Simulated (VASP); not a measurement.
Mo2C:

```
Mo C
1.0
     4.73500    0.00000    0.00000
     0.00000    6.02500    0.00000
     0.00000    0.00000    5.21000
Mo C
8 4
Cartesian
  1.1601 0.7531 0.4324
  1.2074 2.2594 3.0374
  3.5276 2.2594 4.7776
  3.5749 0.7531 2.1726
  3.5749 5.2719 4.7776
  3.5276 3.7656 2.1726
  1.2074 3.7656 0.4324
  1.1601 5.2719 3.0374
  0.0000 2.2594 1.3025
  2.3675 0.7531 3.9075
  0.0000 3.7656 3.9075
  2.3675 5.2719 1.3025
```

| Property | Result |
| --- | --- |
| Program | VASP 6.6.1 |
| Task | relaxation of cell and atoms |
| Functional | PBE |
| Potentials or basis | VASP PAW PBE potentials, release 64 (Mo_sv, C) |
| Cutoff | 600 eV |
| k mesh | 8 × 6 × 8 |
| Occupations | methfessel-paxton, width 0.1 eV |
| Spin | no spin polarisation |

At the start: pressure 3.3 GPa; volume 12.39 Å³/atom.

**Question.** Where does the relaxation end?

**Answer.** Over 13 steps the energy falls by 6.4 meV/atom and the volume is 12.52 Å³/atom (+1.1 %); space group Pbcn (No. 60, to 0.05 Å).

Step by step:
| step | energy change (eV) | largest force (eV/Å) | pressure (GPa) | volume (Å³) |
| --- | --- | --- | --- | --- |
| 1 | 0.0000 | 0.5579 | 3.31 | 148.63 |
| 2 | 0.0313 | 0.3065 | -6.99 | 154.20 |
| 3 | -0.0617 | 0.2097 | -1.56 | 151.07 |
| 4 | -0.0630 | 0.2324 | 1.78 | 149.53 |
| 5 | -0.0721 | 0.1083 | 0.13 | 150.27 |
| 6 | -0.0754 | 0.0518 | 0.07 | 150.28 |
| 7 | -0.0762 | 0.0245 | 0.03 | 150.29 |
| 8 | -0.0762 | 0.0249 | 0.03 | 150.30 |
| 9 | -0.0765 | 0.0141 | -0.10 | 150.35 |
| 10 | -0.0765 | 0.0132 | -0.11 | 150.36 |
| 11 | -0.0766 | 0.0088 | 0.18 | 150.20 |
| 12 | -0.0766 | 0.0100 | 0.07 | 150.25 |
| 13 | -0.0767 | 0.0029 | 0.01 | 150.27 |

Final structure:
```
CELL_PARAMETERS angstrom
4.74765 0.00000 0.00000
0.00000 6.05995 0.00000
0.00000 0.00000 5.22317
ATOMIC_POSITIONS crystal
Mo 0.24622 0.12244 0.07960
Mo 0.25378 0.37756 0.57960
Mo 0.74622 0.37756 0.92040
Mo 0.75378 0.12244 0.42040
Mo 0.75378 0.87756 0.92040
Mo 0.74622 0.62244 0.42040
Mo 0.25378 0.62244 0.07960
Mo 0.24622 0.87756 0.57960
C 0.00000 0.37707 0.25000
C 0.50000 0.12293 0.75000
C 0.00000 0.62293 0.75000
C 0.50000 0.87707 0.25000
```

The PBE cell relaxation behind this (12 atoms in its input) needed 31 min of wall time on 4 MPI ranks of Intel Xeon Platinum 8488C (Sapphire Rapids). The command was `mpirun -np 4 vasp_std > vasp.out`. The host was shared, so the time is rough.
